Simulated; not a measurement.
**Response of TiRh to small distortions**

```
Ti Rh
1.0
     2.98800    0.00000    0.00000
     0.00000    2.98800    0.00000
     0.00000    0.00000    3.35000
Ti Rh
1 1
Cartesian
  1.4940 1.4940 1.6750
  0.0000 0.0000 0.0000
```

Atoms are numbered in the order listed.

The cell comes from COD entry 1523124, which wasn't checked; take it as a given geometry.

Spin polarisation is left out, and whether a magnetic state lies lower isn't shown here.

Computed with an electronic-structure code, DFT, PBEsol, all-electron LAPW, scalar-relativistic.

Numerical set-up: a Γ-centred 11×11×10 k mesh, Fermi–Dirac smearing of 0.05 eV, basis error target 1 meV/atom, no spin polarisation.

The unchanged cell is at -6.73 GPa.

In a metal, stresses and small energies carry noise from the k mesh.

x, y and z are the Cartesian axes of the cell as listed; fractional coordinates follow a strain, and an engineering shear is twice the off-diagonal strain component.

(1) With this change (equal xy, yz and zx engineering shear strains of -2 %), what becomes of the energy and stress?

With equal xy, yz and zx engineering shear strains of -1 %: energy change under 1 meV/atom; stress change (xx, yy, zz, yz, xz, xy) 0.03, 0.03, 0.07, 0.54, 0.54, 0.54 GPa, compression positive.

With equal xy, yz and zx engineering shear strains of +1 %: energy change under 1 meV/atom; stress change (xx, yy, zz, yz, xz, xy) 0.03, 0.03, 0.07, -0.52, -0.52, -0.51 GPa, compression positive.

(2) With this change (equal xy, yz and zx engineering shear strains of +2 %), what becomes of the energy and stress?

## Answers

(1) Energy change +3 meV/atom; stress change (xx, yy, zz, yz, xz, xy) 0.11, 0.11, 0.27, 1.11, 1.11, 1.09 GPa, compression positive.

(2) Energy change +3 meV/atom; stress change (xx, yy, zz, yz, xz, xy) 0.11, 0.11, 0.25, -1.03, -1.03, -1.01 GPa, compression positive.

Run times: 5 timed runs behind this (inputs of 2 atoms) needed 19 to 44 s of wall time each (median 40 s), on one thread of Intel Xeon 6975P-C (Granite Rapids). Launch command: `dft run input.yaml --threads 1 --pin off --max-ram 3072MiB --backend cpu --events-out ev --progress --plain --runs-dir out`. The hosts were shared, so the times are rough. The program was a development build.
